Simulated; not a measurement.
Runs of the program on TiSi. It takes space group Amm2 (No. 38, orthorhombic). The conventional cell has a = 3.799 Å, b = 3.613 Å, c = 4.279 Å, α = 90.00°, β = 90.00°, γ = 90.00°. Ti (site symmetry mm2) has 8 Si at 2.62 to 2.90 Å and 4 Ti at 2.80 Å as nearest neighbours. Si (site symmetry mm2) is surrounded by 8 Ti at 2.62 to 2.90 Å and 4 Si at 2.80 Å. The cell comes from a database or a generator and needn't be the stable form of this composition.

```csv
task,level,k mesh,cutoff (eV),smearing,basis error allowed,mesh quality,gap on the mesh (eV),pressure (GPa),largest force (eV/Å)
single point,RPBE,7 × 10 × 10,238,gaussian 0.1 eV,0.001 eV/atom,not flagged,none,2.7,0.05
elastic constants,PBEsol+D4,5 × 7 × 7,251,tetrahedron,0.001 eV/atom,coarse,none,-6.6,-
single point,PBE,3 × 4 × 4,203,fermi-dirac 0.03 eV,0.004 eV/atom,coarse,none,(b),(a)
single point,revPBE,7 × 10 × 10,238,gaussian 0.05 eV,0.001 eV/atom,not flagged,none,2.0,0.05
single point,PBE,7 × 10 × 10,238,gaussian 0.02 eV,0.001 eV/atom,not flagged,none,-0.1,0.05
```

Alike in all rows: potentials or basis all-electron LAPW, scalar-relativistic; no spin polarisation; cell as given.

Problem. Fill in the values left out.

Solution. (a) 0.01; (b) -0.9.

Caveats: some runs use coarse meshes; the k mesh is thin for a metal, which can move the energy by tens of meV per atom (some runs); a metal's response needs a denser mesh (some runs); the cell is more than 3 GPa from zero pressure, which shifts response properties (some runs); the elastic tensor has a negative eigenvalue, so either the cell is unstable as it stands or the mesh is too thin (some runs); pairwise dispersion overbinds metals, which lowers pressure and volume (some runs); with tetrahedron occupations forces and stress needn't match the slope of the energy (some runs).

A gap of «none» marks a metal or a gap under the smearing width.

Wall-clock times with 2 atoms in the input: PBE single point (2 runs), 3.3 to 23 s each; RPBE single point, 23 s; revPBE single point, 23 s; PBEsol+D4 elastic-constant run, 4.1 min. They ran on one thread of Arm Neoverse V2. Launch command: `dft run input.yaml --threads 1 --pin off --max-ram 3072MiB --backend cpu --events-out ev --progress --plain --runs-dir out`. This isn't a like-for-like benchmark. The hosts were shared, so the times are rough. The program was a development build.
